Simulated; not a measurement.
## H10SO8: gradients before and after relaxing the atoms

Start: a COD entry.

Space group P-42_1c (No. 114); a = 7.4840, c = 6.3490 Å.

| site | Wyckoff | site symmetry | x | y | z |
| --- | --- | --- | --- | --- | --- |
| H1 | 8e | 1 | 0.0030 | 0.2675 | 0.6902 |
| H9 | 4d | 2.. | 0.0000 | 0.5000 | 0.5800 |
| H13 | 8e | 1 | 0.1945 | 0.3547 | 0.6001 |
| S | 2a | -4.. | 0.0000 | 0.0000 | 0.0000 |
| O23 | 8e | 1 | 0.1362 | 0.0886 | 0.1326 |
| O31 | 8e | 1 | 0.0598 | 0.3490 | 0.5801 |

One atom of each set is listed.

Computed with an electronic-structure code: DFT, PBE, plane waves and PAW, scalar-relativistic, 420 eV cutoff, Γ-centred 3×3×4 k-points, Fermi–Dirac smearing 0.02 eV.

The largest force at the start is 0.95 eV/Å. Relaxing the ions at fixed cell moves them by 0.074 Å at most (atom 11, H) and 0.039 Å rms.

```
site  moved (Å)                 first shell before                       first shell after  V_zz before (10²¹ V/m²)  η before
  H1      0.009                      1 O at 1.02 Å                           1 O at 1.00 Å                     2.39      0.16
  H9      0.074          2 O at 1.22 Å, angle 180°               2 O at 1.21 Å, angle 174°                     0.32      0.94
 H13      0.058                      1 O at 1.02 Å                           1 O at 1.00 Å                     2.45      0.17
   S      0.000                      4 O at 1.48 Å                           4 O at 1.50 Å                   -0.057      0.00
 O23      0.028  1 S at 1.48 Å; also 2 H at 1.64 Å  1 S at 1.50 Å; also 2 H at 1.64–1.65 Å                    13.00      0.26
 O31      0.018                 3 H at 1.02–1.22 Å                      3 H at 1.00–1.21 Å                   -12.77      0.58
```

**Question.** What are V_zz and η after the relaxation?

**Answer.** 

```csv
site,V_zz after,η after,change of V_zz
H1,2.80,0.14,+0.41
H9,0.35,0.83,+0.03
H13,2.73,0.15,+0.28
S,<0.005,–,+0.06
O23,13.70,0.23,+0.70
O31,-12.08,0.54,+0.69
```

The largest change of V_zz is on O23, from 13.00 to 13.70. In per cent, |V_zz| changes by +11 to +17 on H, -5 to +5 on O (all sites that start above 0.5). The bond to hydrogen gets shorter (H–O from 1.02 to 1.00 Å), and the gradient at hydrogen rises steeply with it.

The lattice is static: at room temperature water may turn and average the couplings of its hydrogen.

Run times: of two timed runs behind this (inputs of 38 atoms), the shorter took 41 s of wall time and the longer 91 s, on one thread of Arm Neoverse V2. Launch command: `dft run input.yaml --threads 1 --pin off --max-ram 2560MiB --backend cpu --events-out ev --progress --plain --runs-dir out`. The hosts were shared, so the times are rough. The program was a development build.
